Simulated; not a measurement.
Density of states of NbInS₂ (P-6m2, a = 3.323 Å, b = 3.323 Å, c = 8.712 Å, α = 90.00°, β = 90.00°, γ = 120.00°), in states per eV and primitive cell, averaged over bins of 0.3 eV. Level of theory: DFT r2SCAN, scalar-relativistic, plane waves, PAW.

Settings: cutoff 500 eV, Γ-centred mesh 15×15×6 on the computed 4-atom cell, Gaussian smearing of 0.10 eV; no spin polarisation.

The cell is relaxed at this level. The states (both spins) are summed by tetrahedra on a 23×23×9 mesh at the self-consistent density. Energies are bin centres; the table starts no lower than −8 eV and ends at 6 eV, or lower where the solved bands end.

It is a metal at this level.

| E − E_F (eV) | total | Nb 4d | S 3p | In 5p | In 5s |
| --- | --- | --- | --- | --- | --- |
| -7.90 | 0.28 | 0.01 | 0.07 | 0.03 | 0.15 |
| -7.60 | 0.43 | 0.02 | 0.10 | 0.07 | 0.22 |
| -7.30 | 0.46 | 0.02 | 0.12 | 0.10 | 0.21 |
| -7.00 | 0.49 | 0.03 | 0.13 | 0.12 | 0.19 |
| -6.70 | 0.55 | 0.04 | 0.17 | 0.13 | 0.19 |
| -6.40 | 0.81 | 0.10 | 0.33 | 0.16 | 0.19 |
| -6.10 | 2.01 | 0.36 | 1.11 | 0.20 | 0.20 |
| -5.80 | 1.67 | 0.33 | 0.97 | 0.14 | 0.11 |
| -5.50 | 3.85 | 0.82 | 2.32 | 0.23 | 0.30 |
| -5.20 | 3.59 | 0.62 | 2.32 | 0.14 | 0.26 |
| -4.90 | 3.02 | 0.50 | 2.00 | 0.15 | 0.12 |
| -4.60 | 1.73 | 0.34 | 1.03 | 0.11 | 0.11 |
| -4.30 | 2.26 | 0.41 | 1.37 | 0.14 | 0.23 |
| -4.00 | 2.49 | 0.50 | 1.58 | 0.16 | 0.14 |
| -3.70 | 2.19 | 0.47 | 1.37 | 0.13 | 0.10 |
| -3.40 | 3.86 | 0.83 | 2.57 | 0.17 | 0.17 |
| -3.10 | 3.42 | 0.70 | 2.32 | 0.14 | 0.14 |
| -2.80 | 2.64 | 0.71 | 1.73 | 0.09 | 0.04 |
| -2.50 | 3.41 | 0.74 | 2.35 | 0.15 | 0.06 |
| -2.20 | 2.90 | 0.45 | 2.02 | 0.25 | 0.08 |
| -1.90 | 2.26 | 0.25 | 1.30 | 0.49 | 0.11 |
| -1.60 | 1.43 | 0.12 | 0.64 | 0.49 | 0.10 |
| -1.30 | 0.64 | 0.08 | 0.17 | 0.26 | 0.10 |
| -1.00 | 0.75 | 0.27 | 0.10 | 0.23 | 0.11 |
| -0.70 | 3.02 | 2.08 | 0.40 | 0.26 | 0.12 |
| -0.40 | 1.89 | 1.25 | 0.26 | 0.20 | 0.10 |
| -0.10 | 1.38 | 0.69 | 0.27 | 0.14 | 0.20 |
| 0.20 | 1.18 | 0.52 | 0.21 | 0.20 | 0.19 |
| 0.50 | 0.68 | 0.18 | 0.09 | 0.20 | 0.17 |
| 0.80 | 0.50 | 0.06 | 0.04 | 0.23 | 0.14 |
| 1.10 | 0.44 | 0.03 | 0.03 | 0.22 | 0.13 |
| 1.40 | 0.67 | 0.13 | 0.06 | 0.30 | 0.13 |
| 1.70 | 1.33 | 0.43 | 0.18 | 0.45 | 0.12 |
| 2.00 | 1.41 | 0.57 | 0.21 | 0.38 | 0.08 |
| 2.30 | 2.67 | 1.39 | 0.43 | 0.47 | 0.12 |
| 2.60 | 5.48 | 3.22 | 1.31 | 0.44 | 0.13 |
| 2.90 | 4.26 | 2.64 | 0.72 | 0.39 | 0.15 |
| 3.20 | 3.65 | 2.25 | 0.60 | 0.30 | 0.06 |
| 3.50 | 2.67 | 1.36 | 0.58 | 0.30 | 0.08 |
| 3.80 | 2.54 | 1.17 | 0.62 | 0.36 | 0.06 |
| 4.10 | 3.44 | 1.45 | 0.94 | 0.51 | 0.09 |
| 4.40 | 1.98 | 0.69 | 0.45 | 0.44 | 0.09 |
| 4.70 | 1.44 | 0.36 | 0.30 | 0.49 | 0.08 |
| 5.00 | 1.53 | 0.38 | 0.31 | 0.51 | 0.04 |
| 5.30 | 1.96 | 0.30 | 0.35 | 0.86 | 0.07 |
| 5.60 | 1.76 | 0.17 | 0.23 | 0.73 | 0.05 |

The columns after the total are the main Löwdin projections on the occupied valence shells of the potentials; 4 others are left out. The rest of the total lies in those, in shells that are empty in the free atom, which aren't projected, and between the atoms.

Whether NbInS2 exists in this form wasn't checked.

Cost: 1 run of about 3.3 core-minutes, on Arm Neoverse V1 (shared hosts).